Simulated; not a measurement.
Wanted: the native input for a run.

```yaml
Task: relaxation of cell and atoms
Functional: PBEsol
Potentials_or_basis: built-in PAW
Cutoff: "420 eV (not typed: the program's choice for these potentials)"
k_mesh: 7 × 7 × 7
Occupations: fermi-dirac, width 0.05 eV
Spin: no spin polarisation
Hubbard_terms: Cu d U = 5.3 eV
Hubbard_projectors: ortho-atomic (the default)
Double_counting: fll (the default)
```

The system is CuO.

```
Cu O
1.0
     4.16094    0.00000    0.00000
     0.00000    4.16094    0.00000
     0.00000    0.00000    3.88764
Cu O
3 3
Direct
  0.97755 0.98817 0.96033
  0.03967 0.52611 0.51817
  0.48116 0.99342 0.50592
  0.01104 0.50282 0.97548
  0.46136 0.98875 0.98674
  0.02922 0.00073 0.55336
```

The cell comes from a database or a generator and needn't be the stable form of this composition.

The input as run:

input.yaml

```yaml
crystal:
  lattice:
    - [4.160937, 0.0, 0.0]
    - [0.0, 4.160937, 0.0]
    - [0.0, 0.0, 3.887643]
  atoms:
    - { symbol: Cu, position: [0.97755288, 0.9881666, 0.96033058] }
    - { symbol: Cu, position: [0.03966959, 0.52611003, 0.51816729] }
    - { symbol: Cu, position: [0.48115974, 0.99341849, 0.50592346] }
    - { symbol: O, position: [0.0110367, 0.50281741, 0.97548] }
    - { symbol: O, position: [0.46135738, 0.9887535, 0.98674171] }
    - { symbol: O, position: [0.02922369, 0.00073396, 0.55335695] }
hamiltonian:
  xc: pbesol
  pseudopotentials: { kind: paw }
  hubbard: { sites: [{ species: Cu, l: d, u_eff: 5.3 }] }
kpoints:
  mp_grid: { grid: [7, 7, 7] }
scf:
  occupations: { method: fermi_dirac, width: 0.05 }
output:
  forces: true
  stress: true
  eigenvalues: true
relax:
  f_tol: 0.01
  max_steps: 40
  cell: { stress_tol: 0.05 }
```

Potentials or basis: built-in PAW.

Command:

```console
$ dft run input.yaml --threads 2 --pin off --max-ram 5632MiB --backend cpu --events-out ev --progress --plain --runs-dir out
```

Results of the run:

* Relaxed volume: 10.95 Å³/atom
* Relaxed cell: a = 4.106 Å, b = 4.106 Å, c = 3.898 Å, α = 90.00°, β = 90.00°, γ = 90.00°
* Space group after relaxing (to 0.05 Å): P4/mmm (No. 123)
* Energy gained by relaxing: 327.7 meV/atom
* Ionic steps: 9
* Pressure after relaxing: 0.0 GPa
* Band gap on the k mesh: none (metal or under the smearing width)

Caveat: the electronic state changed during the relaxation; the plane-wave basis is chosen anew once the cell has moved, so the energies of steps on either side of that aren't comparable; the pressure holds a Pulay correction of +0.7 GPa for the finite cutoff; an odd number of electrons without spin polarisation forces a metal; a magnetic or distorted state may lie lower; the run has no spin polarisation; U without spin polarisation on a metal has little footing; the PAW data sets come from PBE, with cores solved anew for the run's functional, which leaves a small shift of forces and pressure.

Wall time 7 min on 2 threads of Arm Neoverse V1, on a shared host, peak memory 0.84 GiB.
